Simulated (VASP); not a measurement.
Here is a VASP 6.6.1 calculation.

The input INCAR:

```
SYSTEM = TiSe
  ALGO = Normal
  EDIFF = 1E-6
  ENCUT = 520
  GGA = PE
  ISIF = 2
  ISMEAR = 0
  LASPH = .True.
  LCHARG = .True.
  LELF = .True.
  LREAL = .False.
  LVHAR = .True.
  LWAVE = .False.
  NBANDS = 26
  NELM = 100
  PREC = Accurate
  SIGMA = 0.02
```

KPOINTS

```
k-points
0
Gamma
  9 9 5
  0 0 0
```

File POSCAR:

```
TiSe
1.0
    3.5590000000      0.0000000000      0.0000000000
   -1.7795000000      3.0821844121      0.0000000000
    0.0000000000      0.0000000000      6.2200000000
Se Ti
2 2
Direct
    0.6666666667      0.3333333333      0.7500000000
    0.3333333333      0.6666666667      0.2500000000
    0.0000000000      0.0000000000      0.5000000000
    0.0000000000      0.0000000000      0.0000000000
```

Potentials or basis: VASP PAW PBE potentials, release 64 (Se, Ti_sv).

Launch:

```console
$ cat potpaw_PBE.64/Se/POTCAR potpaw_PBE.64/Ti_sv/POTCAR > POTCAR
$ mpirun -np 1 vasp_std > vasp.out
```

Question: What does it give for the band gap on the k mesh?

Answer: None (metal or under the smearing width).

Question: Estimate the pressure.

Answer: 4.7 GPa.

Stress tensor (GPa, compression positive):
```
 1.27  0.00  0.00
 0.00  1.27  0.00
 0.00  0.00 11.55
```

Time and hardware: the PBE single point behind this (4 atoms in its input) took 61 s (wall time) on one MPI rank of Intel Xeon Platinum 8488C (Sapphire Rapids). The host was shared with other jobs.
